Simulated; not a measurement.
How settings move the results for SrCd

```
CELL_PARAMETERS angstrom
4.00300 0.00000 0.00000
0.00000 4.00300 0.00000
0.00000 0.00000 4.00300
ATOMIC_POSITIONS crystal
Sr 0.50000 0.50000 0.50000
Cd 0.00000 0.00000 0.00000
```

Atom numbers follow the list: Sr1, Cd2.

The cell is COD entry 2310286, as deposited and not checked against the literature; nothing was relaxed.

All numbers below come from an electronic-structure code, DFT, PBE, PAW with the program's default frozen-core files, scalar-relativistic.

Sampling and basis: a Γ-centred 10×10×10 k mesh, Fermi–Dirac smearing of 0.08 eV, cutoff 420 eV, no spin polarisation. One setting is then changed at a time.

```
         k mesh  free energy less the base's (meV/atom)  P (GPa)
10×10×10 (base)                                     0.0     1.42
          3×3×3                                     156     1.40
          5×5×5                                   -17.9        ?
          8×8×8                                     5.6        ?
       14×14×14                                     1.7     1.39
```

(1) What belongs in the row "5×5×5", column "P (GPa)"?

(2) What belongs in the row "8×8×8", column "P (GPa)"?

Results:

(1) 1.11.

(2) 1.29.

Time and hardware: 5 timed runs behind this (inputs of 2 atoms) took 2.3 to 15 s of wall time each (median 4.3 s), on one thread of Arm Neoverse V1 (where recorded). Launch command: `dft run input.yaml --threads 1 --pin off --max-ram 2048MiB --backend cpu --events-out ev --progress --plain --runs-dir out`. Some hosts were shared, so the times are rough. The program was a development build.
